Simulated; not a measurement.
# NiI2 (R-3m): notebook, part 2 of 3

Earlier steps stand in the parts before.

## (4) Projected density of states, PBEsol+U, collinear spin, ferromagnetic start

input.yaml reads:

```yaml
crystal:
  lattice:
    - [1.946, 1.1235236238, 6.5446666667]
    - [-1.946, 1.1235236238, 6.5446666667]
    - [0.0, -2.2470472477, 6.5446666667]
  atoms:
    - { symbol: I, position: [0.75, 0.75, 0.75] }
    - { symbol: I, position: [0.25, 0.25, 0.25] }
    - { symbol: Ni, position: [0.0, 0.0, 0.0], spin: 1.0 }
hamiltonian:
  xc: pbesol
  pseudopotentials: { kind: paw }
  hubbard: { sites: [{ species: Ni, l: d, u_eff: 2.0 }] }
magnetization:
  spin_polarized: true
kpoints:
  mp_grid: { grid: [8, 8, 8] }
scf:
  occupations: { method: fermi_dirac, width: 0.05 }
  n_extra_bands: 7
output:
  forces: true
  stress: true
  eigenvalues: true
  dos: { projected: true, de: 0.05, nscf_kmesh: { grid: [12, 12, 12] } }
  write_density: true
  write_potential: true
  elf: true
  volumetric_format: npy
```

Potentials or basis: built-in PAW.

The run is started by

```sh
$ dft run input.yaml --threads 2 --pin off --max-ram 5632MiB --backend cpu --events-out ev --progress --plain --runs-dir out
```

The log of the run:

```text
Warning: RAYON_NUM_THREADS=2 ignored (pool sized by the plan → 2); use --threads N
basis.fft_grid_basis auto: the FFT boxes are laid along the combinations [[1, -1, 0], [0, 1, 0], [0, -1, 1]] of the cell's own vectors, 3.892, 6.920 and 3.892 Å long. The dense box has 27×48×27 points. Along the cell's own vectors, as sized, it would have 48×48×48, 3.16 times as many. Of the 12 symmetry operations that the crystal satisfies within crystal.symmetry.tolerance (time reversal apart; of a slab, those that keep its plane) the dense box along the cell's own vectors carries 12, and the one as laid loses 8 of those. basis.fft_grid_basis: typed keeps the cell's own vectors: state it where this run's energies or levels are differenced outside the engine with another run's, or held beside a run that keeps those vectors. Those combinations have planes normal to reciprocal vector 3, as the cell's own vectors have. Each planar average written beside output.write_density, output.write_potential has a row for each plane of the box: 27. The volumetric files lie along those combinations, not along the cell's own vectors: a cube or XSF file states them, and fields.json those of NumPy files.
I: projections on atomic orbitals take those of the free atom [Kr] 4d10 5s2 5p5, of charge +0.00 (hamiltonian.pseudopotentials.projection_atoms); the dataset's partial waves leave at most 9.4e-6 of an orbital's norm unspanned inside its sphere
Ni: projections on atomic orbitals take those of the free atom [Ne] 3s2 3p6 3d8 4s2, of charge +0.00 (hamiltonian.pseudopotentials.projection_atoms); the dataset's partial waves leave at most 1.6e-6 of an orbital's norm unspanned inside its sphere
scf.n_extra_bands = 7 over 26 filled bands (N_el = 52.0): the run solves 33 bands
Engine: dft, aarch64-unknown-linux-gnu
Pseudopotentials: kind: paw
Pseudopotential: I, paw, valence charge 17, recommended cutoff 420 eV (normal), I.paw
[... 88 lines left out ...]
        0.000000      -1.895790       0.000000
        0.000000       0.000000      -4.182577
  P = ⅓ Tr σ = -2.6581 GPa (-26.581 kbar)
--- Band table (eV; the first three rows and the last of 130) ---
  k-point 0 ↑: bands = ["-95.4950", "-56.1046", "-55.9923", "-55.9923", "-36.5387", "-36.5387", "-36.5386", "-36.5386", "-36.5323", "-36.5323", "-36.5312", "-36.5309", "-36.5309", "-36.5304", "-5.3666", "-4.3713", "2.8583", "3.9533", "3.9533", "5.1316", "5.1316", "5.3429", "7.5379", "7.7176", "7.7176", "8.0671", "8.0671", "11.6748", "12.7308", "14.6630", "14.6630", "16.4504", "16.8900"]
  k-point 1 ↑: bands = ["-95.4950", "-56.1046", "-55.9924", "-55.9924", "-36.5387", "-36.5386", "-36.5384", "-36.5383", "-36.5323", "-36.5323", "-36.5310", "-36.5310", "-36.5309", "-36.5303", "-5.2458", "-4.3159", "3.0336", "3.9207", "3.9588", "5.0473", "5.1311", "5.3127", "6.8749", "7.1912", "7.5245", "7.7280", "7.9470", "12.3678", "13.3658", "14.2122", "15.0721", "15.9270", "16.8027"]
  k-point 2 ↑: bands = ["-95.4950", "-56.1046", "-55.9925", "-55.9924", "-36.5386", "-36.5386", "-36.5375", "-36.5375", "-36.5323", "-36.5322", "-36.5315", "-36.5312", "-36.5304", "-36.5299", "-4.9179", "-4.1844", "3.4675", "3.8938", "3.9622", "4.5175", "5.1583", "5.2289", "5.8178", "6.1212", "7.0496", "7.5545", "7.7369", "12.2608", "13.7102", "14.9211", "15.3481", "15.8074", "16.2526"]
  k-point 64 ↓: bands = ["-93.8645", "-54.4688", "-54.4225", "-54.4225", "-36.4915", "-36.4915", "-36.4915", "-36.4915", "-36.4863", "-36.4863", "-36.4861", "-36.4861", "-36.4846", "-36.4845", "-4.8702", "-4.5456", "4.2434", "5.5829", "5.7833", "5.7833", "6.3239", "6.6128", "6.6128", "7.7374", "7.7374", "9.4248", "9.4248", "13.1511", "13.3619", "15.1105", "15.1105", "16.2068", "16.9993"]
Occupation matrices written to <dir>
```

Run time: 47 s. Hardware: 2 threads of Arm Neoverse V1, shared host; peak memory 0.87 GiB.

Results:

- Free energy: -20669.1188 eV
- Pressure: -2.7 GPa
- Largest force: 0.923 eV/Å
- Band gap on the k mesh: 0.20 eV, indirect (least direct gap 0.60 eV)
- Net moment: 1.99 μB per cell
- Absolute moment: 2.05 μB per cell
- Site moments: I +0.21; Ni +1.33 μB

Forces on the atoms (eV/Å):
```
I    0.000  0.000 -0.923
I    0.000  0.000  0.923
Ni   0.000  0.000  0.000
```

Stress tensor (GPa, compression positive):
```
-1.90  0.00  0.00
 0.00 -1.90  0.00
 0.00  0.00 -4.18
```

States per cell in windows of 1 eV (zero at the valence-band top; states under -8 eV left out):
```csv
from (eV),up,down,I 5p up,I 5p down,Ni 3d up,Ni 3d down,Ni 4s up,Ni 4s down
-8.0,0.00,0.00,0.00,0.00,0.00,0.00,0.00,0.00
-7.0,0.00,0.00,0.00,0.00,0.00,0.00,0.00,0.00
-6.0,0.34,0.10,0.24,0.08,0.04,0.01,0.06,0.02
-5.0,3.02,1.35,1.26,1.04,1.58,0.09,0.12,0.17
-4.0,2.19,1.10,0.62,0.79,1.50,0.26,0.02,0.02
-3.0,2.58,3.28,1.08,1.44,1.42,1.75,0.04,0.04
-2.0,1.42,2.81,1.16,1.23,0.22,1.53,0.01,0.01
-1.0,1.45,0.35,1.25,0.30,0.18,0.04,0.00,0.00
0.0,0.00,1.82,0.00,0.62,0.00,1.15,0.00,0.01
1.0,0.00,0.18,0.00,0.08,0.00,0.10,0.00,0.00
2.0,0.16,0.08,0.04,0.02,0.00,0.00,0.09,0.05
3.0,0.59,0.50,0.15,0.13,0.00,0.00,0.31,0.26
4.0,0.47,0.49,0.07,0.10,0.00,0.00,0.13,0.19
5.0,1.07,1.03,0.02,0.03,0.00,0.01,0.04,0.05
6.0,1.55,1.49,0.03,0.03,0.00,0.01,0.02,0.02
7.0,1.27,1.38,0.02,0.03,0.00,0.01,0.02,0.02
```

Eigenvalues of the final occupation matrices:
```csv
site,spin,trace,eigenvalues
site 1,1,4.97,0.99 0.99 0.99 1.00 1.00
site 1,2,3.67,0.36 0.36 0.99 0.99 0.99
```

Caveat: the magnetic or orbital state may not be the lowest; spin-orbit coupling is left out, which moves the levels of the heavy elements; the PAW data sets come from PBE, with cores solved anew for the run's functional, which leaves a small shift of forces and pressure; the density of states is complete only up to the lowest level of the last band computed. A k mesh can miss the band edges.

## (5) Projected density of states, PBEsol+U, collinear spin, ferromagnetic start

input.yaml: that of step 4 with these lines changed.

```diff
@@ -12,3 +12,3 @@
   pseudopotentials: { kind: paw }
-  hubbard: { sites: [{ species: Ni, l: d, u_eff: 2.0 }] }
+  hubbard: { sites: [{ species: Ni, l: d, u_eff: 3.0 }] }
 magnetization:
```

Potentials or basis: built-in PAW.

The run is started by

```sh
$ dft run input.yaml --threads 2 --pin off --max-ram 5632MiB --backend cpu --events-out ev --progress --plain --runs-dir out
```

The log of the run:

```text
Warning: RAYON_NUM_THREADS=2 ignored (pool sized by the plan → 2); use --threads N
basis.fft_grid_basis auto: the FFT boxes are laid along the combinations [[1, -1, 0], [0, 1, 0], [0, -1, 1]] of the cell's own vectors, 3.892, 6.920 and 3.892 Å long. The dense box has 27×48×27 points. Along the cell's own vectors, as sized, it would have 48×48×48, 3.16 times as many. Of the 12 symmetry operations that the crystal satisfies within crystal.symmetry.tolerance (time reversal apart; of a slab, those that keep its plane) the dense box along the cell's own vectors carries 12, and the one as laid loses 8 of those. basis.fft_grid_basis: typed keeps the cell's own vectors: state it where this run's energies or levels are differenced outside the engine with another run's, or held beside a run that keeps those vectors. Those combinations have planes normal to reciprocal vector 3, as the cell's own vectors have. Each planar average written beside output.write_density, output.write_potential has a row for each plane of the box: 27. The volumetric files lie along those combinations, not along the cell's own vectors: a cube or XSF file states them, and fields.json those of NumPy files.
I: projections on atomic orbitals take those of the free atom [Kr] 4d10 5s2 5p5, of charge +0.00 (hamiltonian.pseudopotentials.projection_atoms); the dataset's partial waves leave at most 9.4e-6 of an orbital's norm unspanned inside its sphere
Ni: projections on atomic orbitals take those of the free atom [Ne] 3s2 3p6 3d8 4s2, of charge +0.00 (hamiltonian.pseudopotentials.projection_atoms); the dataset's partial waves leave at most 1.6e-6 of an orbital's norm unspanned inside its sphere
scf.n_extra_bands = 7 over 26 filled bands (N_el = 52.0): the run solves 33 bands
[... 7 set-up lines as earlier in the session ...]
Crystal: 3 atoms, lattice volume = 85.855 Å³
Basis set: ecut = 420 eV, 1713 PW (Γ), FFT grids on a1−a2, a2, −a2+a3, exchange–correlation on 54×96×54 points (8 copies of the dense FFT grid, shifted against one another)
Bands: 33, of which v1, the nominal top of the filled ones, is band 26 counted from 1 (25 counted from 0)
[... 2 set-up lines as earlier in the session ...]
Magnetic group: BNS 166.97 (UNI 1327), of the structure as read, at distance tolerance 4.4e-5 Å
k-points: 65 of 512
[... 8 set-up lines as earlier in the session ...]
Starting moments: Σ|m| = 1 μB on 1 of 3 sites
[... 2 set-up lines as earlier in the session ...]
SCF iter   1: F=—  HF=-20676.348843 eV  |F-HF|=—  |Δ(HF+E_count)|=         —  Δρ=1.57e-1 (↑6.70e-2 ↓1.57e-1)  dr2=4.87e1  dr2_m=1.67e0  M=0.156 μB ∫|m|=0.169 μB  β_m=0.30  ethr=3.10e-3  ⟨swp⟩=7.7  Hψ=19459  notcnv=0  defer=6
preconditioner: auto → Kerker (q_TF=auto, 2.510 Å⁻¹)  [metal: Δε(μ)=0.004 eV  Ē_g=11.371 eV  σ=0.050 eV  W_gap=0.02  n_scr=28 (ndim 8)  ℏωp=19.6 eV  f_vac=0.045  D(μ)=4.08/eV (n_scr^D=36)]
spin=Collinear: Kerker preconditioning applied to the charge; magnetization (m = ρ↑ − ρ↓) channel mixes plain (no charge-response kernel on spin).
SCF iter   2: F=—  HF=-20669.825494 eV  |F-HF|=—  |Δ(HF+E_count)|=    6.52e0  Δρ=3.26e-2 (↑2.40e-2 ↓3.26e-2)  dr2=6.53e0  dr2_m=2.06e-1  M=0.618 μB ∫|m|=0.632 μB  β_m=0.30  ethr=3.10e-3  ⟨swp⟩=3.3  Hψ=11201  notcnv=0  defer=166
SCF iter   3: F=—  HF=-20668.791401 eV  |F-HF|=—  |Δ(HF+E_count)|=    1.03e0  Δρ=1.97e-2 (↑1.46e-2 ↓1.97e-2)  dr2=3.01e0  dr2_m=3.87e-2  M=0.777 μB ∫|m|=0.790 μB  β_m=0.30  ethr=3.10e-3  ⟨swp⟩=2.9  Hψ=7046  notcnv=0  defer=168
SCF iter   4: F=—  HF=-20668.282697 eV  |F-HF|=—  |Δ(HF+E_count)|=   5.09e-1  Δρ=4.77e-2 (↑1.22e-2 ↓4.77e-2)  dr2=1.10e0  dr2_m=6.50e-1  M=1.475 μB ∫|m|=1.483 μB  β_m=1.00  ethr=3.10e-3  ⟨swp⟩=3.1  Hψ=9789  notcnv=0  defer=170
SCF iter   5: F=—  HF=-20668.324592 eV  |F-HF|=—  |Δ(HF+E_count)|=   4.19e-2  Δρ=8.26e-3 (↑5.41e-3 ↓8.26e-3)  dr2=1.50e-1  dr2_m=1.75e-2  M=1.710 μB ∫|m|=1.728 μB  β_m=1.00  ethr=2.11e-3  ⟨swp⟩=2.5  Hψ=5774  notcnv=0  defer=168
[... 14 lines left out ...]
SCF 1 converged in 17 iterations: F = -20668.862217 eV  dr2 = 6.25e-8
NSCF: frozen V_eff on 189 k-points
SCF converged after 17 iterations
Magnetization: 1.9985 μB (26.9993 up, 25.0007 down)
Absolute magnetization: 2.0492 μB (∫|ρ↑−ρ↓|, with the PAW one-centre terms)
Spin contamination: 0.0039 ħ² per cell (⟨S²⟩ above its minimum at these occupations)
Per-site moments (μB) at R_I (Å): [(0.2023544892377837, 1.1465914209511607), (0.2023544892377841, 1.1465914209511603), (1.3700268420596222, 1.1465914209511603)]
Free energy (F): -20668.862217 eV
Harris-Foulkes:  -20668.862217 eV  (|F-HF|=5.32e-8)
Internal energy: -20668.861782 eV  (E = F + TS)
E sigma→0 (E₀):  -20668.862000 eV
Entropy (-TS):   -0.000435 eV (-0.145 meV/atom)
Fermi energy:    8.375170 eV
--- Per-component energies (eV) ---
  E_band       = -1162.780338
  E_kinetic    = 656.255809
  E_local      = -9016.457877  (includes V_loc(G=0)·N_el)
  E_nonlocal   = 467.188543
  E_hartree    = 4234.729258
  E_xc         = -335.404756
  E_vxc        = -361.679451  (∫ρ·V_xc dr)
  E_hubbard    = 0.751883  (on-site DFT+U / exact-exchange correction)
  E_vhub       = -11.421814  (the Hubbard potential's part of the band-sum identity)
  E_paw        = -11073.272666  (= ΣΔE_a)
  E_vpaw       = -1366.101365  (= ΣTr[D̂ρ^β])
  E_aug_tail   = 0.000517  (compensation charges beyond the density's cutoff)
  E_ewald      = -5603.674067
  E_core_change = 1.021573  (= ΣΔE_core)
  E_smearing   = -0.000435  (= −TS)
  E_closure    = -0.000000  (closes the sum)
  Σ components = -20668.862217   (vs F -20668.862217, Δ=0.00e0)
--- Forces (eV/Å), atoms counted from 1 ---
  atom   1  I      0.00000000     0.00000000    -0.87019755
  atom   2  I      0.00000000    -0.00000000     0.87019755
  atom   3  Ni    -0.00000000     0.00000000     0.00000000
  max |Σ_I F_I| component: 2.63e-31 eV/Å
--- Stress (GPa, compression-positive) ---
       -1.589580       0.000000       0.000000
        0.000000      -1.589580       0.000000
        0.000000       0.000000      -3.794824
  P = ⅓ Tr σ = -2.3247 GPa (-23.247 kbar)
--- Band table (eV; the first three rows and the last of 130) ---
  k-point 0 ↑: bands = ["-95.6465", "-56.2492", "-56.1441", "-56.1441", "-36.5055", "-36.5055", "-36.5054", "-36.5054", "-36.4989", "-36.4989", "-36.4976", "-36.4974", "-36.4974", "-36.4968", "-5.3484", "-4.3479", "2.7923", "3.3827", "3.3827", "4.5240", "4.5240", "4.8048", "7.5580", "7.7358", "7.7358", "8.0038", "8.0038", "11.6652", "12.7287", "14.6457", "14.6457", "16.4452", "16.8872"]
  k-point 1 ↑: bands = ["-95.6465", "-56.2492", "-56.1441", "-56.1441", "-36.5054", "-36.5054", "-36.5051", "-36.5050", "-36.4989", "-36.4989", "-36.4976", "-36.4975", "-36.4974", "-36.4967", "-5.2272", "-4.2946", "2.9614", "3.3755", "3.3893", "4.4638", "4.5315", "4.7858", "6.8461", "7.1749", "7.5173", "7.6882", "7.8977", "12.3572", "13.3625", "14.2027", "15.0542", "15.9241", "16.8063"]
  k-point 2 ↑: bands = ["-95.6465", "-56.2492", "-56.1443", "-56.1441", "-36.5054", "-36.5054", "-36.5043", "-36.5042", "-36.4989", "-36.4988", "-36.4980", "-36.4977", "-36.4968", "-36.4963", "-4.8989", "-4.1676", "3.2517", "3.3972", "3.5438", "4.1471", "4.5713", "4.7176", "5.6229", "5.9953", "7.0225", "7.5066", "7.6854", "12.2399", "13.7085", "14.9152", "15.3447", "15.7875", "16.2647"]
  k-point 64 ↓: bands = ["-93.9700", "-54.5708", "-54.5275", "-54.5275", "-36.4605", "-36.4605", "-36.4605", "-36.4605", "-36.4552", "-36.4552", "-36.4550", "-36.4550", "-36.4534", "-36.4533", "-4.8636", "-4.5329", "4.1004", "5.2903", "5.2903", "5.5922", "5.8803", "6.5948", "6.5948", "7.7451", "7.7451", "9.4808", "9.4808", "13.1444", "13.3441", "15.0903", "15.0903", "16.2054", "17.0092"]
Occupation matrices written to <dir>
```

Run time: 42 s. Hardware: 2 threads of Arm Neoverse V1, shared host; peak memory 0.87 GiB.

Results:

- Free energy: -20668.8622 eV
- Pressure: -2.3 GPa
- Largest force: 0.870 eV/Å
- Band gap on the k mesh: 0.36 eV, indirect (least direct gap 0.75 eV)
- Net moment: 2.00 μB per cell
- Absolute moment: 2.05 μB per cell
- Site moments: I +0.20; Ni +1.37 μB

Forces in eV/Å, atoms in the order of the input:
```
I    0.000  0.000 -0.870
I    0.000  0.000  0.870
Ni   0.000  0.000  0.000
```

Levels at points of the mesh, in eV from the valence-band top:
Spin up:
```
              k point  band 25  band 26  band 27  band 28  band 29  band 30
   (0.00, 0.00, 0.00)    -0.46    -0.19    -0.19     3.47     4.53     6.45
  (0.00, 0.00, -0.50)    -1.84    -1.52    -0.76     3.27     4.65     6.62
 (0.00, -0.50, -0.50)    -2.14    -0.33    -0.31     2.11     4.46     5.16
(-0.50, -0.50, -0.50)    -0.67     0.00     0.00     4.84     4.91     6.75
```
Spin down:
| k point | band 22 | band 23 | band 24 | band 25 | band 26 | band 27 | band 28 | band 29 |
| --- | --- | --- | --- | --- | --- | --- | --- | --- |
| (0.00, 0.00, 0.00) | -1.68 | -0.43 | -0.25 | -0.25 | 1.16 | 1.16 | 3.67 | 4.64 |
| (0.00, 0.00, -0.50) | -2.39 | -2.25 | -1.87 | -1.65 | 0.74 | 0.87 | 3.56 | 4.82 |
| (0.00, -0.50, -0.50) | -2.11 | -1.95 | -1.70 | -1.64 | 1.16 | 1.27 | 2.38 | 4.59 |
| (-0.50, -0.50, -0.50) | -1.60 | -1.60 | -0.45 | -0.45 | 1.28 | 1.28 | 4.95 | 5.15 |

States per cell in windows of 1 eV (zero at the valence-band top; states under -8 eV left out):
```tsv
from (eV)	up	down	I 5p up	I 5p down	Ni 3d up	Ni 3d down	Ni 4s up	Ni 4s down
-8.0	0.00	0.00	0.00	0.00	0.00	0.00	0.00	0.00
-7.0	0.00	0.00	0.00	0.00	0.00	0.00	0.00	0.00
-6.0	0.71	0.10	0.35	0.07	0.28	0.01	0.07	0.02
-5.0	3.13	1.37	1.03	1.01	1.94	0.15	0.09	0.16
-4.0	2.77	1.50	0.51	0.74	2.16	0.71	0.06	0.02
-3.0	1.55	3.55	1.19	1.35	0.30	2.10	0.01	0.05
-2.0	1.42	2.12	1.24	1.43	0.14	0.65	0.01	0.01
-1.0	1.42	0.35	1.28	0.31	0.13	0.03	0.00	0.00
0.0	0.00	1.47	0.00	0.44	0.00	0.98	0.00	0.01
1.0	0.00	0.53	0.00	0.22	0.00	0.30	0.00	0.00
2.0	0.15	0.07	0.03	0.02	0.00	0.00	0.08	0.04
3.0	0.58	0.49	0.15	0.12	0.00	0.00	0.30	0.26
4.0	0.44	0.49	0.07	0.11	0.00	0.00	0.13	0.20
5.0	1.07	1.01	0.03	0.03	0.00	0.01	0.04	0.05
6.0	1.54	1.48	0.03	0.03	0.00	0.01	0.02	0.02
7.0	1.29	1.41	0.03	0.03	0.00	0.00	0.02	0.02
```

Eigenvalues of the final occupation matrices:
```tsv
site	spin	trace	eigenvalues
site 1	1	4.98	0.99 0.99 0.99 1.00 1.00
site 1	2	3.64	0.34 0.34 0.99 0.99 0.99
```

Caveat: the magnetic or orbital state may not be the lowest; spin-orbit coupling is left out, which moves the levels of the heavy elements; the PAW data sets come from PBE, with cores solved anew for the run's functional, which leaves a small shift of forces and pressure; the density of states is complete only up to the lowest level of the last band computed.

[end of part 2 of 3]
